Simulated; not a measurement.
Crystal: K2S.

```xyz
3
Lattice="0.0000 3.7069 3.7069 3.7069 0.0000 3.7069 3.7069 3.7069 0.0000" Properties=species:S:1:pos:R:3 pbc="T T T"
K     1.8535    1.8535    1.8535
K     5.5604    5.5604    5.5604
S     0.0000    0.0000    0.0000
```

The cell is a database's computed one.

Program: an electronic-structure code. Alike in all runs: task single point; level HSE06 form with a typed share of exact exchange; potentials or basis built-in PAW; no spin polarisation; cell as given; k mesh 3 × 3 × 3; cutoff (eV) 420; smearing fermi-dirac 0.05 eV; the mesh is coarse, so values aren't converged.

Task: Order these runs on this cell by their band gap on the k mesh, lowest first.
A. screening (1/Å) 0.2
B. screening (1/Å) 0.3
C. screening (1/Å) 0.1

Result: B (3.12 eV), A (3.35 eV), C (3.65 eV).

Caveats: all runs use coarse meshes; odd divisions of the mesh miss points on the zone boundary, where band edges often lie, so the gap on the mesh can be too wide.

A k mesh can miss the band edges.

Timing: 3 timed runs behind this (inputs of 3 atoms) needed 6.7 to 7.2 s of wall time each, on 2 threads of Arm Neoverse V2. Launch command: `dft run input.yaml --threads 2 --pin off --max-ram 5632MiB --backend cpu --events-out ev --progress --plain --runs-dir out`. The hosts were shared, and the program was a development build.
